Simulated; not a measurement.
The following input was run with an electronic-structure code.

```yaml
crystal:
  lattice:
    - [5.9801807016, -3.745666201, 0.119059659]
    - [5.9801807016, 3.745666201, 0.119059659]
    - [-2.6493133647, 0.0, 5.3629157502]
  atoms:
    - { symbol: W, position: [0.8428003432, 0.8428003432, 0.3144379167] }
    - { symbol: W, position: [0.3428018808, 0.3428018808, 0.3144394407] }
    - { symbol: W, position: [0.6571936765, 0.6571936765, 0.685566892] }
    - { symbol: W, position: [0.1571947935, 0.1571947935, 0.6855664424] }
    - { symbol: W, position: [-1.6e-07, -1.6e-07, 5.8774e-06] }
    - { symbol: W, position: [0.4999984234, 0.4999984234, 1.0000055219] }
    - { symbol: O, position: [0.1681233674, 0.1681233674, 0.0428676722] }
    - { symbol: O, position: [0.6681240676, 0.6681240676, 0.0428640347] }
    - { symbol: O, position: [0.3318732823, 0.3318732823, 0.9571248508] }
    - { symbol: O, position: [0.8318742815, 0.8318742815, 0.9571172656] }
    - { symbol: O, position: [0.5214549731, 0.5214549731, 0.3362878864] }
    - { symbol: O, position: [0.0214523554, 0.0214523554, 0.3362844796] }
    - { symbol: O, position: [0.9785517156, 0.9785517156, 0.6637225441] }
    - { symbol: O, position: [0.4785499126, 0.4785499126, 0.663720593] }
    - { symbol: O, position: [0.7499979529, 0.7499979529, 0.499987183] }
    - { symbol: O, position: [0.2500021235, 0.2500021235, 0.4999974607] }
    - { symbol: O, position: [0.750001597, 0.2500009703, 5.0294e-06] }
    - { symbol: O, position: [0.2500009703, 0.750001597, 5.0294e-06] }
    - { symbol: O, position: [0.4042126459, 0.9042134, 0.6916531988] }
    - { symbol: O, position: [0.9042134, 0.4042126459, 0.6916531988] }
    - { symbol: O, position: [0.5957890756, 0.0957883218, 0.3083422413] }
    - { symbol: O, position: [0.0957883218, 0.5957890756, 0.3083422413] }
basis:
  ecutwfc: 420
kpoints:
  mp_grid: { grid: [6, 6, 8] }
hamiltonian:
  xc: pbesol
scf:
  occupations: { method: gaussian, width: 0.1 }
output:
  forces: true
  stress: true
  eigenvalues: true
  write_density: true
  write_potential: true
  elf: true
  volumetric_format: npy
relax:
  adjacent_minimum: "off"
  f_tol: 0.01
  max_steps: 30
  cell: { stress_tol: 0.1, fix: [volume] }
```

Launched with
```bash
dft run input.yaml --threads 4 --pin off --max-ram 10240MiB --backend cpu --events-out ev --progress --plain --runs-dir out
```

Method: DFT PBEsol, scalar-relativistic, plane waves, PAW.

Part of what the program printed, abridged:

```
Warning: at least one further symmetry operation maps every atom of the structure, as the run holds it, onto an atom to within 1.18e-5 (fractional), and is not used: to satisfy it, and what else the atoms miss by up to 2.00e-5, twice crystal.symmetry.tolerance (1.0e-5), an atom would have to move by the tolerance or more, and atoms are only ever moved by less. The run uses 2 unitary operations. The run imposes no operation that its atoms and lattice do not hold. Figures that only the operations left out would make equal are not made equal, and some can differ by far more than the structure misses those operations by: interpolated phonon frequencies and what the tetrahedron methods give by at ...
Pseudopotentials: kind: paw
Pseudopotential: W, paw, valence charge 14, recommended cutoff 420 eV (normal)
Pseudopotential: O, paw, valence charge 6, recommended cutoff 420 eV (normal)
Functional definition: PBEsol
Crystal: 22 atoms, lattice volume = 242.619 Å³
Basis set: ecut = 420 eV, 4695 PW (Γ), exchange–correlation on 96×96×80 points (8 copies of the dense FFT grid, shifted against one another)
Bands: 112, of which v1, the nominal top of the filled ones, is band 90 counted from 1 (89 counted from 0)
Symmetry: 2 space group operations
k-points: 89 of 288 (time reversal used)
Initial density: superposition of atomic densities (neutral atoms: chi_scale 0, normalization atom), corrected by the library's trained network
Initial wavefunctions: pseudopotential atomic-orbital guess
Functional: x = pbesol(κ = 0.804, μ = 0.12345679), c = pbesol(β = 0.046)
SCF iter   1: F=—  HF=-70519.202203 eV  |F-HF|=—  |Δ(HF+E_count)|=         —  Δρ=2.65e-2  dr2=1.60e0  ethr=1.77e-3  ⟨swp⟩=6.5  Hψ=38445  notcnv=0  defer=106
SCF iter   2: F=—  HF=-70519.114716 eV  |F-HF|=—  |Δ(HF+E_count)|=   8.75e-2  Δρ=2.29e-2  dr2=9.58e-1  ethr=8.91e-4  ⟨swp⟩=2.0  Hψ=17918  notcnv=0  defer=1166
SCF iter   3: F=—  HF=-70518.905544 eV  |F-HF|=—  |Δ(HF+E_count)|=   2.09e-1  Δρ=7.72e-3  dr2=1.64e-1  ethr=5.32e-4  ⟨swp⟩=2.0  Hψ=15443  notcnv=0  defer=1166
SCF iter   4: F=—  HF=-70518.881076 eV  |F-HF|=—  |Δ(HF+E_count)|=   2.45e-2  Δρ=2.85e-3  dr2=2.74e-2  ethr=9.12e-5  ⟨swp⟩=2.0  Hψ=17077  notcnv=0  defer=1162
SCF iter   5: F=—  HF=-70518.877479 eV  |F-HF|=—  |Δ(HF+E_count)|=   3.60e-3  Δρ=9.02e-4  dr2=3.07e-3  ethr=1.52e-5  ⟨swp⟩=2.0  Hψ=13537  notcnv=0  defer=1162
SCF iter   6: F=—  HF=-70518.877153 eV  |F-HF|=—  |Δ(HF+E_count)|=   3.27e-4  Δρ=3.34e-4  dr2=2.64e-4  ethr=1.71e-6  ⟨swp⟩=2.0  Hψ=12118  notcnv=0  defer=1162
SCF iter   7: F=—  HF=-70518.877130 eV  |F-HF|=—  |Δ(HF+E_count)|=   2.22e-5  Δρ=7.71e-5  dr2=1.31e-5  ethr=1.47e-7  ⟨swp⟩=2.0  Hψ=12177  notcnv=0  defer=1162
SCF iter   8: F=—  HF=-70518.877423 eV  |F-HF|=—  |Δ(HF+E_count)|=   2.92e-4  Δρ=1.94e-5  dr2=5.65e-7  ethr=7.28e-9  ⟨swp⟩=2.0  Hψ=14173  notcnv=0  defer=1162
SCF iter   9: F=-70518.877423 eV  HF=-70518.877423 eV  |F-HF|=1.66e-8  |Δ(HF+E_count)|=   2.56e-7  Δρ=4.23e-6  dr2=4.42e-8  ethr=5.56e-11  ⟨swp⟩=16.9  Hψ=79497  notcnv=0
SCF 1 converged in 9 iterations: F = -70518.877423 eV  dr2 = 4.42e-8
relax step   1: F+E_penalty+E_count = -70518.87742280 eV  Δ(F+E_penalty+E_count) = +0.000e0 eV  max|allowed force component| = 1.769e-1 eV/Å  Δτ_max = 0.0000 Å  P = +9.649 GPa  Ω = 242.619 Å³  fix = [volume]  reactions: volume +9.649 GPa (9 SCF iters, dr2 threshold 1.00e-7 eV, accepted)
Basis set: ecut = 420 eV, 4711 PW (Γ), exchange–correlation on 96×96×80 points (8 copies of the dense FFT grid, shifted against one another)
Initial density: handed on by an earlier stage of this run
Initial wavefunctions: those handed on with the density
SCF iter   1: F=—  HF=-70518.888940 eV  |F-HF|=—  |Δ(HF+E_count)|=         —  Δρ=1.32e-3  dr2=2.23e-3  ethr=1.24e-6  ⟨swp⟩=2.9  Hψ=43331  notcnv=0
SCF iter   2: F=—  HF=-70518.888474 eV  |F-HF|=—  |Δ(HF+E_count)|=   4.66e-4  Δρ=6.49e-4  dr2=7.17e-4  ethr=1.24e-6  ⟨swp⟩=2.0  Hψ=15675  notcnv=0
SCF iter   3: F=—  HF=-70518.888559 eV  |F-HF|=—  |Δ(HF+E_count)|=   8.54e-5  Δρ=2.16e-4  dr2=9.14e-5  ethr=3.98e-7  ⟨swp⟩=2.0  Hψ=15385  notcnv=0
SCF iter   4: F=—  HF=-70518.888544 eV  |F-HF|=—  |Δ(HF+E_count)|=   1.52e-5  Δρ=8.87e-5  dr2=1.84e-5  ethr=5.08e-8  ⟨swp⟩=2.0  Hψ=15014  notcnv=0
SCF iter   5: F=-70518.888540 eV  HF=-70518.888540 eV  |F-HF|=7.16e-7  |Δ(HF+E_count)|=   3.66e-6  Δρ=1.97e-5  dr2=9.58e-7  ethr=1.22e-9  ⟨swp⟩=14.5  Hψ=89171  notcnv=0
SCF 2 converged in 5 iterations: F = -70518.888540 eV  dr2 = 9.58e-7
relax step   2: F+E_penalty+E_count = -70518.88853968 eV  Δ(F+E_penalty+E_count) = -1.112e-2 eV  max|allowed force component| = 3.609e-2 eV/Å  Δτ_max = 0.0094 Å  P = +9.225 GPa  Ω = 242.619 Å³  fix = [volume]  reactions: volume +9.225 GPa (5 SCF iters, dr2 threshold 2.20e-6 eV, accepted)
Basis set: ecut = 420 eV, 4707 PW (Γ), exchange–correlation on 96×96×80 points (8 copies of the dense FFT grid, shifted against one another)
SCF iter   1: F=—  HF=-70518.889274 eV  |F-HF|=—  |Δ(HF+E_count)|=         —  Δρ=2.75e-4  dr2=1.24e-4  ethr=5.87e-8  ⟨swp⟩=3.0  Hψ=44908  notcnv=0
SCF iter   2: F=—  HF=-70518.889286 eV  |F-HF|=—  |Δ(HF+E_count)|=   1.20e-5  Δρ=1.58e-4  dr2=4.88e-5  ethr=5.87e-8  ⟨swp⟩=2.0  Hψ=17031  notcnv=0
SCF iter   3: F=—  HF=-70518.889270 eV  |F-HF|=—  |Δ(HF+E_count)|=   1.56e-5  Δρ=6.51e-5  dr2=8.67e-6  ethr=2.71e-8  ⟨swp⟩=2.0  Hψ=15566  notcnv=0
SCF iter   4: F=—  HF=-70518.889269 eV  |F-HF|=—  |Δ(HF+E_count)|=   1.57e-6  Δρ=2.33e-5  dr2=1.45e-6  ethr=4.82e-9  ⟨swp⟩=2.0  Hψ=14870  notcnv=0
SCF iter   5: F=-70518.889269 eV  HF=-70518.889269 eV  |F-HF|=6.40e-8  |Δ(HF+E_count)|=   2.80e-7  Δρ=5.47e-6  dr2=8.53e-8  ethr=1.75e-10  ⟨swp⟩=12.3  Hψ=81240  notcnv=0
SCF 3 converged in 5 iterations: F = -70518.889269 eV  dr2 = 8.53e-8
relax step   3: F+E_penalty+E_count = -70518.88926854 eV  Δ(F+E_penalty+E_count) = -7.289e-4 eV  max|allowed force component| = 2.294e-2 eV/Å  Δτ_max = 0.0019 Å  P = +9.143 GPa  Ω = 242.619 Å³  energy of the carried Pulay correction = -1.042e-15 eV  fix = [volume]  reactions: volume +9.143 GPa (5 SCF iters, dr2 threshold 3.15e-7 eV, accepted)
SCF iter   1: F=—  HF=-70518.888974 eV  |F-HF|=—  |Δ(HF+E_count)|=         —  Δρ=2.25e-4  dr2=9.69e-5  ethr=5.33e-8  ⟨swp⟩=2.4  Hψ=40646  notcnv=0
SCF iter   2: F=—  HF=-70518.888990 eV  |F-HF|=—  |Δ(HF+E_count)|=   1.60e-5  Δρ=9.07e-5  dr2=1.98e-5  ethr=5.33e-8  ⟨swp⟩=2.0  Hψ=16669  notcnv=0
SCF iter   3: F=—  HF=-70518.889236 eV  |F-HF|=—  |Δ(HF+E_count)|=   2.46e-4  Δρ=3.79e-5  dr2=3.31e-6  ethr=1.10e-8  ⟨swp⟩=2.0  Hψ=17053  notcnv=0
SCF iter   4: F=—  HF=-70518.889236 eV  |F-HF|=—  |Δ(HF+E_count)|=   4.67e-7  Δρ=2.36e-5  dr2=1.44e-6  ethr=1.84e-9  ⟨swp⟩=2.0  Hψ=15063  notcnv=0
SCF iter   5: F=—  HF=-70518.889236 eV  |F-HF|=—  |Δ(HF+E_count)|=   2.57e-7  Δρ=5.88e-6  dr2=1.14e-7  ethr=7.99e-10  ⟨swp⟩=2.0  Hψ=14685  notcnv=0
SCF iter   6: F=-70518.889236 eV  HF=-70518.889236 eV  |F-HF|=1.92e-8  |Δ(HF+E_count)|=   1.12e-8  Δρ=2.44e-6  dr2=2.25e-8  ethr=1.83e-11  ⟨swp⟩=12.0  Hψ=67344  notcnv=0
SCF 4 converged in 6 iterations: F = -70518.889236 eV  dr2 = 2.25e-8
relax step   4: F+E_penalty+E_count = -70518.88923558 eV  Δ(F+E_penalty+E_count) = +3.296e-5 eV  max|allowed force component| = 2.481e-2 eV/Å  Δτ_max = 0.0013 Å  P = +9.138 GPa  Ω = 242.619 Å³  energy of the carried Pulay correction = -2.083e-16 eV  fix = [volume]  (6 SCF iters, dr2 threshold 3.29e-8 eV, rejected (line search))
SCF iter   1: F=—  HF=-70518.889041 eV  |F-HF|=—  |Δ(HF+E_count)|=         —  Δρ=1.67e-4  dr2=5.12e-5  ethr=2.98e-8  ⟨swp⟩=3.0  Hψ=41531  notcnv=0
SCF iter   2: F=—  HF=-70518.889075 eV  |F-HF|=—  |Δ(HF+E_count)|=   3.41e-5  Δρ=7.02e-5  dr2=1.12e-5  ethr=2.84e-8  ⟨swp⟩=2.0  Hψ=15861  notcnv=0
SCF iter   3: F=—  HF=-70518.889322 eV  |F-HF|=—  |Δ(HF+E_count)|=   2.47e-4  Δρ=5.79e-5  dr2=7.76e-6  ethr=6.23e-9  ⟨swp⟩=2.0  Hψ=15499  notcnv=0
SCF iter   4: F=—  HF=-70518.889321 eV  |F-HF|=—  |Δ(HF+E_count)|=   1.51e-6  Δρ=1.06e-5  dr2=3.20e-7  ethr=4.31e-9  ⟨swp⟩=2.0  Hψ=14710  notcnv=0
SCF iter   5: F=—  HF=-70518.889321 eV  |F-HF|=—  |Δ(HF+E_count)|=   3.79e-8  Δρ=4.30e-6  dr2=6.22e-8  ethr=1.78e-10  ⟨swp⟩=2.0  Hψ=13603  notcnv=0
SCF iter   6: F=—  HF=-70518.889321 eV  |F-HF|=—  |Δ(HF+E_count)|=   5.50e-9  Δρ=1.68e-6  dr2=9.11e-9  ethr=3.46e-11  ⟨swp⟩=2.3  Hψ=13347  notcnv=0
SCF iter   7: F=-70518.889321 eV  HF=-70518.889321 eV  |F-HF|=1.60e-10  |Δ(HF+E_count)|=  8.59e-10  Δρ=3.75e-7  dr2=2.57e-10  ethr=1.00e-12  ⟨swp⟩=9.2  Hψ=63456  notcnv=0
SCF 5 converged in 7 iterations: F = -70518.889321 eV  dr2 = 2.57e-10
relax step   5: F+E_penalty+E_count = -70518.88932089 eV  Δ(F+E_penalty+E_count) = -5.236e-5 eV  max|allowed force component| = 4.480e-3 eV/Å  Δτ_max = 0.0006 Å  P = +9.139 GPa  Ω = 242.619 Å³  energy of the carried Pulay correction = -8.334e-16 eV  fix = [volume]  reactions: volume +9.139 GPa (7 SCF iters, accepted)
Initial wavefunctions: pseudopotential atomic-orbital guess (no wavefunctions were taken with the density)
SCF iter   1: F=—  HF=-70518.889047 eV  |F-HF|=—  |Δ(HF+E_count)|=         —  Δρ=7.32e-5  dr2=3.86e-7  ethr=3.61e-8  ⟨swp⟩=4.1  Hψ=70770  notcnv=0
SCF iter   2: F=—  HF=-70518.889445 eV  |F-HF|=—  |Δ(HF+E_count)|=   3.98e-4  Δρ=3.27e-6  dr2=1.62e-8  ethr=2.14e-10  ⟨swp⟩=2.8  Hψ=18529  notcnv=0
SCF iter   3: F=—  HF=-70518.889445 eV  |F-HF|=—  |Δ(HF+E_count)|=   4.76e-9  Δρ=3.72e-6  dr2=3.05e-8  ethr=1.00e-12  ⟨swp⟩=13.4  Hψ=70231  notcnv=0
SCF iter   4: F=—  HF=-70518.889445 eV  |F-HF|=—  |Δ(HF+E_count)|=   5.69e-9  Δρ=1.25e-6  dr2=3.65e-9  ethr=9.02e-12  ⟨swp⟩=2.1  Hψ=15609  notcnv=0
SCF iter   5: F=-70518.889445 eV  HF=-70518.889445 eV  |F-HF|=7.28e-11  |Δ(HF+E_count)|=  8.00e-10  Δρ=1.15e-7  dr2=2.07e-11  ethr=1.00e-12  ⟨swp⟩=8.0  Hψ=54835  notcnv=0
SCF 6 converged in 5 iterations: F = -70518.889445 eV  dr2 = 2.07e-11
SCF converged after 5 iterations
Free energy (F): -70518.889445 eV
Harris-Foulkes:  -70518.889445 eV  (|F-HF|=7.28e-11)
Internal energy: -70518.852989 eV  (E = F + TS)
E sigma→0 (E₀):  -70518.871217 eV
Entropy (-TS):   -0.036456 eV (-1.657 meV/atom)
Fermi energy:    12.425915 eV
--- Per-component energies (eV) ---
  E_band       = -1353.404960
  E_kinetic    = 5505.618501
  E_local      = -12143.094303  (includes V_loc(G=0)·N_el)
  E_nonlocal   = 780.531199
  E_hartree    = 4376.371999
  E_xc         = -2749.418711
  E_vxc        = -2917.282739  (∫ρ·V_xc dr)
  E_paw        = -53053.257888  (= ΣΔE_a)
  E_vpaw       = -1331.960971  (= ΣTr[D̂ρ^β])
  E_aug_tail   = 0.039275  (compensation charges beyond the density's cutoff)
  E_ewald      = -13237.538421
  E_core_change = 1.895360  (= ΣΔE_core)
  E_smearing   = -0.036456  (= −TS)
--- Forces (eV/Å), atoms counted from 1 ---
  atom   1  W     -0.00290054     0.00000000     0.00185595
  atom   2  W     -0.00305273     0.00000000     0.00186325
  atom   3  W      0.00346867     0.00000000    -0.00213245
  atom   4  W      0.00335236     0.00000000    -0.00213928
  atom   5  W      0.00014898     0.00000000    -0.00011046
  atom   6  W      0.00022667     0.00000000    -0.00010245
  atom   7  O     -0.00158217     0.00000000    -0.00143543
  atom   8  O     -0.00163334     0.00000000    -0.00159544
  atom   9  O      0.00151866     0.00000000     0.00148419
  atom  10  O      0.00152837     0.00000000     0.00134348
  atom  11  O     -0.00058059     0.00000000    -0.00177039
  atom  12  O     -0.00050699     0.00000000    -0.00186444
  atom  13  O      0.00057235     0.00000000     0.00197441
  atom  14  O      0.00064710     0.00000000     0.00189231
  atom  15  O     -0.00065843     0.00000000     0.00043553
  atom  16  O     -0.00038579     0.00000000     0.00022579
  atom  17  O      0.00005100    -0.00010079    -0.00005219
  atom  18  O      0.00005100     0.00010079    -0.00005219
  atom  19  O     -0.00447077    -0.00013001     0.00243604
  atom  20  O     -0.00447077     0.00013001     0.00243604
  atom  21  O      0.00433848     0.00010596    -0.00234614
  atom  22  O      0.00433848    -0.00010596    -0.00234614
--- Stress (GPa, compression-positive) ---
        9.131642       0.000000      -0.009300
        0.000000       9.166096       0.000000
       -0.009300       0.000000       9.121377
  P = ⅓ Tr σ = 9.1397 GPa (91.397 kbar)
--- Band table (eV; the first three rows and the last of 89) ---
  k-point 0: bands = ["-63.9051", "-63.9029", "-63.9028", "-63.9013", "-63.8403", "-63.8401", "-28.4849", "-28.4724", "-28.3631", "-28.3216", "-28.2972", "-28.2479", "-28.2214", "-28.2137", "-28.2053", "-28.2038", "-28.1846", "-28.1698", "-28.1467", "-28.1441", "-28.1398", "-28.0907", "-28.0504", "-28.0425", "-9.4645", "-8.5738", "-8.1621", "-7.9413", "-7.8277", "-7.6876", "-7.6686", "-7.6543", "-7.1558", "-7.0423", "-6.9625", "-6.9443", "-6.8830", "-6.0856", "-6.0317", "-5.9350", "2.1175", "2.8621", "3.0715", "3.0842", "3.2258", "3.2347", "3.2577", "3.3077", "3.8949", "4.4805", "4.7723", "4.8049", "4.9224", "4.9384", "5.1776", "5.5938", "5.6574", "5.6776", "6.0424", "6.0437", "6.0538", "6.2 ...
  k-point 1: bands = ["-63.9049", "-63.9034", "-63.9023", "-63.9014", "-63.8403", "-63.8401", "-28.4798", "-28.4758", "-28.3591", "-28.3268", "-28.2914", "-28.2619", "-28.2350", "-28.2088", "-28.2003", "-28.1881", "-28.1845", "-28.1677", "-28.1535", "-28.1445", "-28.1396", "-28.0905", "-28.0503", "-28.0428", "-9.3955", "-8.5941", "-8.0715", "-7.9911", "-7.8248", "-7.6934", "-7.6686", "-7.6468", "-7.1850", "-7.0877", "-7.0087", "-6.9362", "-6.9320", "-6.0844", "-6.0309", "-5.9370", "2.2676", "2.9764", "3.0407", "3.0626", "3.2057", "3.2313", "3.2595", "3.4212", "3.9414", "4.3965", "4.5313", "4.6881", "4.8945", "5.1717", "5.2442", "5.3563", "5.4410", "5.7145", "6.1365", "6.1390", "6.2335", "6.2 ...
  k-point 2: bands = ["-63.9045", "-63.9039", "-63.9018", "-63.9018", "-63.8404", "-63.8402", "-28.4826", "-28.4663", "-28.3490", "-28.3393", "-28.2928", "-28.2747", "-28.2317", "-28.2220", "-28.1896", "-28.1841", "-28.1716", "-28.1684", "-28.1607", "-28.1452", "-28.1392", "-28.0900", "-28.0499", "-28.0437", "-9.2008", "-8.5849", "-8.1046", "-7.9503", "-7.7640", "-7.7517", "-7.6577", "-7.6250", "-7.3130", "-7.2403", "-7.0478", "-7.0191", "-6.9344", "-6.0802", "-6.0308", "-5.9415", "2.6325", "2.9883", "2.9901", "3.1845", "3.2082", "3.2624", "3.2735", "3.7432", "4.0573", "4.2770", "4.3525", "4.4658", "4.6571", "4.8351", "5.2752", "5.3988", "5.7555", "5.8991", "5.9299", "6.2887", "6.3128", "6.3 ...
  k-point 88: bands = ["-63.9046", "-63.9029", "-63.9028", "-63.9016", "-63.8405", "-63.8401", "-28.4846", "-28.4482", "-28.3629", "-28.3323", "-28.3226", "-28.2481", "-28.2305", "-28.2213", "-28.2126", "-28.1846", "-28.1702", "-28.1601", "-28.1555", "-28.1441", "-28.1398", "-28.0884", "-28.0509", "-28.0443", "-8.6195", "-8.5739", "-8.2523", "-8.1623", "-7.8281", "-7.7543", "-7.6067", "-7.5849", "-7.5523", "-7.3731", "-7.1743", "-7.0416", "-6.8827", "-6.0856", "-6.0318", "-5.9350", "2.8619", "3.0712", "3.1893", "3.2259", "3.2347", "3.2578", "3.3803", "3.4889", "3.8953", "4.7719", "4.8048", "4.9227", "4.9383", "5.1529", "5.1767", "5.4257", "5.6564", "5.9188", "6.0086", "6.0420", "6.0530", "6. ...
--- Relaxed structure (5 steps of the walk, 4 accepted, 1 SCFs on fresh bases) ---
  F+E_penalty+E_count = -70518.88944483 eV   max|allowed force component| = 4.471e-3 eV/Å   (the final SCF, on the basis selected at the relaxed cell)
  cell:  # Å, volume = 242.6190 Å³
    - [5.97893590, -3.75193561, 0.11143212]
    - [5.97893590, 3.75193561, 0.11143212]
    - [-2.65550914, 0.0, 5.35824528]
  atoms:
    - { symbol: W, position: [0.84308699, 0.84308699, 0.31387535] }
    - { symbol: W, position: [0.34308728, 0.34308728, 0.31387503] }
    - { symbol: W, position: [0.65691150, 0.65691150, 0.68612718] }
    - { symbol: W, position: [0.15691150, 0.15691150, 0.68612648] }
    - { symbol: W, position: [-6.61621864e-7, -6.61621864e-7, 2.27025468e-6] }
    - { symbol: W, position: [0.49999902, 0.49999902, 1.00000209] }
    - { symbol: O, position: [0.16855326, 0.16855326, 0.04416966] }
    - { symbol: O, position: [0.66855339, 0.66855339, 0.04417092] }
    - { symbol: O, position: [0.33144536, 0.33144536, 0.95582518] }
    - { symbol: O, position: [0.83144552, 0.83144552, 0.95582638] }
    - { symbol: O, position: [0.52210523, 0.52210523, 0.33711719] }
    - { symbol: O, position: [0.02210491, 0.02210491, 0.33711733] }
    - { symbol: O, position: [0.97789585, 0.97789585, 0.66288557] }
    - { symbol: O, position: [0.47789569, 0.47789569, 0.66288575] }
    - { symbol: O, position: [0.75000109, 0.75000109, 0.49999636] }
    - { symbol: O, position: [0.25000081, 0.25000081, 0.49999675] }
    - { symbol: O, position: [0.74999924, 0.24999979, 3.20931405e-6] }
    - { symbol: O, position: [0.24999979, 0.74999924, 3.20931405e-6] }
    - { symbol: O, position: [0.40364847, 0.90364913, 0.69268435] }
    - { symbol: O, position: [0.90364913, 0.40364847, 0.69268435] }
    - { symbol: O, position: [0.59635300, 0.09635251, 0.30731116] }
    - { symbol: O, position: [0.09635251, 0.59635300, 0.30731116] }
```

The relaxation met its thresholds.

It took 5.8 min on 4 threads of Oxide Virtual Turin-like Processor (Zen 5), on a shared host, peak memory 2 GiB.

Spin–orbit coupling is left out, which can shift energies with elements as heavy as these. Spin polarisation was left out, and a magnetic state may lie lower.